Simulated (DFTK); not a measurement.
Sn under changes of volume

One of the cells (33.803 Å³/atom); the others are scaled copies at fixed shape and fractional positions:

```
Sn
1.0
     0.00000    3.23334    3.23334
     3.23334    0.00000    3.23334
     3.23334    3.23334    0.00000
Sn
2
Direct
  0.75000 0.75000 0.75000
  0.50000 0.50000 0.50000
```

This isn't the form of Sn at room conditions, which is tetragonal (white tin).

```yaml
Program: DFTK 0.8.2
Functional: PBE
Potentials_or_basis: dojo.nc.sr.pbe.v0_4_1.standard.upf (PBE)
Cutoff: 980 eV
k_mesh: 7 × 7 × 7
Occupations: fermi-dirac, width 0.05 eV
Spin: no spin polarisation
```

| volume (Å³/atom) | energy over the lowest point (meV/atom) | pressure (GPa) |
| --- | --- | --- |
| 31.775 | 103.22 | 7.7 |
| 32.451 | ? | ? |
| 33.127 | 49.67 | 5.0 |
| 33.803 | 30.82 | 3.9 |
| 34.479 | 16.56 | 2.9 |
| 35.155 | 6.44 | 2.0 |
| 35.831 | 0.00 | 1.1 |

Task: What does the run at 32.451 Å³/atom give?

Result: Energy over the lowest point 73.60 meV/atom; pressure 6.3 GPa.

Worked out: A Birch-Murnaghan fit of order 3 (a polynomial in V^(-2/3)) to the other rows has its minimum at 36.86 Å³/atom, just outside them, with B0 = V·E''(V) = 37 GPa and B' = 4.7. It gives 73.60 meV/atom at 32.451 Å³/atom, against the run's 73.60, and -dE/dV = 6.3 GPa, against 6.3.

Energies are extrapolated to zero smearing.

Caveats: the minimum lies near or beyond the end of the volumes run.

Run times: 7 timed runs behind this (PBE single point; inputs of 2 atoms) took 44 to 73 s of wall time each (median 72 s), on one thread of AMD EPYC 9R14 (Zen 4). Launch command: `julia --threads=1 run.jl`. The hosts were shared with other jobs, which can slow a run.
